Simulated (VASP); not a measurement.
# Ba8Zr8HO24 (a cell with a defect) in VASP: a series of runs, part 2 of 2

VASP 6.6.1.

## 5. Relaxation of cell and atoms, PBE

The input, INCAR:

```
SYSTEM = BaZrO3
ALGO = Normal ; EDIFF = 1E-7
EDIFFG = -0.005 ; ENCUT = 600
GGA = PE ; IBRION = 2
ISIF = 3 ; ISMEAR = 0
LASPH = .True. ; LCHARG = .False.
LREAL = .False. ; LWAVE = .False.
NELM = 60 ; NSW = 100
PREC = Accurate ; SIGMA = 0.02
```

The input, KPOINTS:

```
k-points
0
Gamma
  6 6 6
  0 0 0
```

The input, POSCAR:

```
BaZrO3
1.0
    4.1913400000      0.0000000000      0.0000000000
    0.0000000000      4.1913400000      0.0000000000
    0.0000000000      0.0000000000      4.1913400000
Ba Zr O
1 1 3
Direct
    0.0000000000      0.0000000000      0.0000000000
    0.5000000000      0.5000000000      0.5000000000
    0.0000000000      0.5000000000      0.5000000000
    0.5000000000      0.0000000000      0.5000000000
    0.5000000000      0.5000000000      0.0000000000
```

Potentials or basis: VASP PAW PBE potentials, release 64 (Ba_sv, Zr_sv, O).

Run with:

```console
$ cat potpaw_PBE.64/Ba_sv/POTCAR potpaw_PBE.64/Zr_sv/POTCAR potpaw_PBE.64/O/POTCAR > POTCAR
$ mpirun -np 1 vasp_std > vasp.out
```

OUTCAR:

```text
SYSTEM = BaZrO3
   EDIFF = 1E-7
   EDIFFG = -0.005
   ENCUT = 600
   GGA = PE
   IBRION = 2
   ISIF = 3
   ISMEAR = 0
   LASPH = .True.
   LREAL = .False.
   NELM = 60
   NSW = 100
   PREC = Accurate

 ion  position               nearest neighbor table
   1  0.000  0.000  0.000-   3 2.96   4 2.96   5 2.96   3 2.96   4 2.96   3 2.96   5 2.96   3 2.96
                             4 2.96   5 2.96   4 2.96   5 2.96   2 3.63   2 3.63   2 3.63   2 3.63
   2  0.500  0.500  0.500-   3 2.10   4 2.10   5 2.10   5 2.10   4 2.10   3 2.10   1 3.63   1 3.63
                             1 3.63   1 3.63   1 3.63   1 3.63   1 3.63   1 3.63
   3  0.000  0.500  0.500-   2 2.10   2 2.10   1 2.96   1 2.96   1 2.96   1 2.96
   4  0.500  0.000  0.500-   2 2.10   2 2.10   1 2.96   1 2.96   1 2.96   1 2.96
   5  0.500  0.500  0.000-   2 2.10   2 2.10   1 2.96   1 2.96   1 2.96   1 2.96

  LATTYP: Found a simple cubic cell.
 ALAT       =     4.1913400000

  Lattice vectors:

 A1 = (   4.1913400000,   0.0000000000,   0.0000000000)
 A2 = (   0.0000000000,   4.1913400000,   0.0000000000)
 A3 = (   0.0000000000,   0.0000000000,   4.1913400000)

Analysis of symmetry for initial positions (statically):
=====================================================================
 Subroutine PRICEL returns:
 Original cell was already a primitive cell.

 Routine SETGRP: Setting up the symmetry group for a
 simple cubic supercell.

 Subroutine GETGRP returns: Found 48 space group operations
 (whereof 48 operations were pure point group operations)
 out of a pool of 48 trial point group operations.

The static configuration has the point symmetry O_h .

Analysis of symmetry for dynamics (positions and initial velocities):
=====================================================================
 Subroutine PRICEL returns:
 Original cell was already a primitive cell.

 Routine SETGRP: Setting up the symmetry group for a
 simple cubic supercell.

 Subroutine GETGRP returns: Found 48 space group operations
[... 115 lines left out ...]
   NELECT =      40.0000    total number of electrons
   NUPDOWN=      -1.0000    fix difference up-down
   EMIN   =  10.00;   EMAX   =-10.00  energy-range for DOS
   EFERMI =   0.00;   METHOD = LEGACY
   ISMEAR =     0;   SIGMA  =   0.02  broadening in eV -4-tet -1-fermi 0-gaus
   EFERMI_NEDOS =   21; number of points for ismear=-14 and -15
   IALGO  =     38    algorithm
   IMIX   =      4    mixing-type and parameters
     AMIX     =   0.40;   BMIX     =  1.00
     AMIX_MAG =   1.60;   BMIX_MAG =  1.00
  volume/ion in A,a.u.               =      14.73        99.38
  Fermi-wavevector in a.u.,A,eV,Ry     =   1.335802  2.524299 24.277770  1.784366
  Thomas-Fermi vector in A             =   2.464478
   LORBIT       =      0    0 simple, 1 ext, 2 COOP (PROOUT), +10 PAW based schemes
   GGA     = PE    functional components
   LHFCALC =     F    Hartree Fock is set to
   AEXX    =    0.0000 exact exchange contribution
   IVDW    =     0    specifies the selected vdW correction
   LEPSILON=     F    determine dielectric tensor
   LRPA    =     F    only Hartree local field effects (RPA)
 conjugate gradient relaxation of ions
 non-spin polarized calculation
 Gauss-broadening in eV      SIGMA  =   0.02
  energy-cutoff  :      600.00
  volume of cell :       73.63
 maximum number of plane-waves:      2517
 NGX is ok and might be reduce to    36
   NGX = 17   NGY = 17   NGZ = 17

--------------------------------------- Ionic step        1  -------------------------------------------

 number of electron      40.0000010 magnetization

 Free energy of the ion-electron system (eV)
  ---------------------------------------------------
  ext. energy  EPLUGINS =         0.00000000
  ---------------------------------------------------
  free energy    TOTEN  =       -41.69366491 eV

  energy without entropy =      -41.69366491  energy(sigma->0) =      -41.69366491

------------------------ aborting loop because EDIFF is reached ----------------------------------------

  FORCE on cell =-STRESS in cart. coord.  units (eV):
  Direction    XX          YY          ZZ          XY          YZ          ZX
  --------------------------------------------------------------------------------------
  -------------------------------------------------------------------------------------
  Total        2.2721713      2.2721713      2.2721713      0.0000000      0.0000000     -0.0000000
  in kB       49.4416519     49.4416519     49.4416519      0.0000000      0.0000000     -0.0000000
  external PRESSURE =      49.4416519 kB  Pullay stress =       0.0000000 kB
[... 65 lines left out ...]
--------------------------------------- Ionic step        3  -------------------------------------------

 number of electron      40.0000023 magnetization

 Free energy of the ion-electron system (eV)
  ---------------------------------------------------
  ext. energy  EPLUGINS =         0.00000000
  ---------------------------------------------------
  free energy    TOTEN  =       -41.72835851 eV

  energy without entropy =      -41.72835851  energy(sigma->0) =      -41.72835851

 E-fermi :   3.6754     XC(G=0): -10.6145

 val. band max:        3.5685430471   @ k =   0.5000   0.5000   0.5000
 cond. band min:       6.6893718080   @ k =   0.0000   0.0000   0.0000
 fundamental gap:      3.1208287609
 Fermi energy:         3.6753998644

 k-point     1 :       0.0000    0.0000    0.0000
  band No.  band energies     occupation
      1     -43.6446      2.00000
      2     -21.8430      2.00000
      3     -21.7649      2.00000
      4     -21.7649      2.00000
      5     -21.7649      2.00000
      6     -12.7482      2.00000
[... 561 lines left out ...]
  FREE ENERGIE OF THE ION-ELECTRON SYSTEM (eV)
  ---------------------------------------------------
  free  energy   TOTEN  =       -41.7283585139 eV

  energy  without entropy=      -41.7283585139  energy(sigma->0) =      -41.72835851

 reached required accuracy - stopping structural energy minimisation
```

Wall time 78 s (1 thread of Intel Xeon Platinum 8488C (Sapphire Rapids), shared host); peak memory 0.24 GiB.

Results:

```yaml
Free_energy: -41.7284 eV
Relaxed_volume: 15.19 Å³/atom
Relaxed_cell: a = 4.235 Å, b = 4.235 Å, c = 4.235 Å, α = 90.00°, β = 90.00°, γ = 90.00°
Space_group_after_relaxing_to_0.05_Å: Pm-3m (No. 221)
Energy_gained_by_relaxing: 6.9 meV/atom
Ionic_steps: 3
Pressure_after_relaxing: 0.0 GPa
Band_gap_on_the_k_mesh: 3.12 eV, indirect (least direct gap 3.38 eV)
```

Step by step:
| step | energy change (eV) | largest force (eV/Å) | pressure (GPa) | volume (Å³) |
| --- | --- | --- | --- | --- |
| 1 | 0.0000 | 0.0000 | 4.94 | 73.63 |
| 2 | 0.0053 | 0.0000 | -4.71 | 78.58 |
| 3 | -0.0347 | 0.0000 | -0.03 | 75.96 |

Final structure:
```
CELL_PARAMETERS angstrom
4.23507 0.00000 0.00000
0.00000 4.23507 0.00000
0.00000 0.00000 4.23507
ATOMIC_POSITIONS crystal
Ba 0.00000 0.00000 0.00000
Zr 0.50000 0.50000 0.50000
O 0.00000 0.50000 0.50000
O 0.50000 0.00000 0.50000
O 0.50000 0.50000 0.00000
```

Caveat: spin-orbit coupling is left out, which moves the levels of the heavy elements.

## 6. Single point, PBE (cell and atoms relaxed tightly for response)

The input, INCAR:

```
SYSTEM = BaZrO3
PREC = Accurate
ENCUT = 520
EDIFF = 1E-6
ISMEAR = 0
SIGMA = 0.01
LREAL = .False.
LASPH = .True.
NELM = 100
ALGO = Normal
ISIF = 2
LWAVE = .False.
LCHARG = .True.
GGA = PE
LELF = .True.
LVHAR = .True.
NBANDS = 28
```

The input, KPOINTS:

```
regular mesh
0
Gamma
  6 6 6
  0 0 0
```

POSCAR: that of step 5 with these lines changed.

```diff
@@ -2,5 +2,5 @@
 1.0
-    4.1913400000      0.0000000000      0.0000000000
-    0.0000000000      4.1913400000      0.0000000000
-    0.0000000000      0.0000000000      4.1913400000
+    4.2271626608      0.0000000000      0.0000000000
+    0.0000000000      4.2271626608      0.0000000000
+    0.0000000000      0.0000000000      4.2271626608
 Ba Zr O
```

Potentials or basis: VASP PAW PBE potentials, release 64 (Ba_sv, Zr_sv, O).

Run with:

```console
$ cat potpaw_PBE.64/Ba_sv/POTCAR potpaw_PBE.64/Zr_sv/POTCAR potpaw_PBE.64/O/POTCAR > POTCAR
$ mpirun -np 1 vasp_std > vasp.out
```

It took 30 s on 1 thread of Intel Xeon Platinum 8488C (Sapphire Rapids), shared host; peak memory 0.19 GiB.

Results (log left out):

```
Free energy            : -41.7234 eV
Pressure               : 0.9 GPa
Band gap on the k mesh : 3.13 eV, indirect (least direct gap 3.38 eV)
```

Levels at points of the mesh, in eV from the valence-band top:
| k point | band 16 | band 17 | band 18 | band 19 | band 20 | band 21 | band 22 | band 23 | band 24 | band 25 |
| --- | --- | --- | --- | --- | --- | --- | --- | --- | --- | --- |
| (0.00, 0.00, 0.00) | -0.95 | -0.95 | -0.25 | -0.25 | -0.25 | 3.13 | 3.13 | 3.13 | 4.62 | 4.62 |
| (0.50, 0.00, 0.00) | -1.69 | -1.69 | -1.61 | -0.49 | -0.49 | 3.55 | 5.54 | 5.54 | 6.34 | 6.56 |
| (0.50, 0.50, 0.00) | -2.32 | -0.93 | -0.93 | -0.85 | -0.07 | 5.52 | 5.52 | 6.31 | 6.34 | 7.51 |
| (0.50, 0.50, 0.50) | -2.52 | -2.52 | 0.00 | 0.00 | 0.00 | 5.88 | 5.88 | 5.88 | 6.78 | 6.78 |

Caveat: spin-orbit coupling is left out, which moves the levels of the heavy elements. A k mesh can miss the band edges.

## 7. Overview

```csv
task,cell,k mesh,cutoff (eV),smearing,gap on the mesh (eV),pressure (GPa)
single point,"Pm-3m, 14.73 Å³/atom",4 × 4 × 4,520,gaussian 0.1 eV,3.18,5.1
single point,"Pm-3m, 15.11 Å³/atom",6 × 6 × 6,520,gaussian 0.02 eV,3.13,0.9
relaxation of cell and atoms,relaxed,6 × 6 × 6,600,gaussian 0.02 eV,3.12,0.0
single point,cell and atoms relaxed tightly for response,6 × 6 × 6,520,gaussian 0.01 eV,3.13,0.9
```

Alike in all rows: level PBE; potentials or basis VASP PAW PBE potentials, release 64 (Ba_sv, Zr_sv, O); no spin polarisation.

Caveats: spin-orbit coupling is left out, which moves the levels of the heavy elements.

Absolute energies hang on the potentials; compare differences alone.
